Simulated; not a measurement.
A ZrAu3 cell: a packing that fell into a crystal (C2/c at 0.1 Å).

```xyz
8
Lattice="4.9577 0.2074 -0.3275 0.1975 6.2684 0.1640 -0.3106 0.2344 4.9582" Properties=species:S:1:pos:R:3 pbc="T T T"
Zr    1.3286    2.2978    2.7886
Zr    1.7940    5.4301    2.5022
Au    2.5197    0.3942    4.7238
Au    3.9412    0.8335    2.3995
Au    4.3571    4.4122    1.2659
Au    3.7232    3.5232    3.6976
Au    1.7166    3.7469    0.1663
Au    0.4054    1.0653    0.4030
```

Computed with DFT PBEsol, scalar-relativistic, plane waves, PAW.

Cutoff 420 eV; k points 7×6×7 on the computed 8-atom cell (Γ-centred); Gaussian smearing, width 0.10 eV; no spin polarisation.

**Question.** Describe its local order.

**Answer.** Counting as bonded all pairs within 1.3 times the summed covalent radii:

```csv
atom → neighbour,mean count,mean length (Å),spread (Å)
Au → Au,7.33,2.96,0.28
Au → Zr,4.00,3.12,0.40
Zr → Au,12.00,3.12,0.40
Zr → Zr,2.00,3.18,0.00
```

Angles between all pairs of such bonds at an atom (mean ± spread): 98 ± 35° at Au, 96 ± 35° at Zr.

**Question.** Does it have a gap?

**Answer.** It has no gap on the mesh. Levels at Γ next to the Fermi level (eV from it): -2.83, -1.66, -1.33, -1.22, -0.98, -0.19, 0.15, 1.08, 1.18, 1.21, 1.66, 2.03. It lies 0.28 eV/atom below the elements' standard states (static lattices, no corrections for gases).

The final mesh leaves forces up to 0.07 eV/Å and stresses up to 0.6 GPa: the relaxation ran on a coarser mesh, so the cell's shape, its bonds and its energy belong partly to that mesh.

Spin-orbit coupling is left out, which matters for the bands of heavy elements.

Cost: 2 runs of about 5 core-minutes in all (earlier runs that led there not counted), on Intel Xeon Platinum 8375C (Ice Lake) (shared hosts).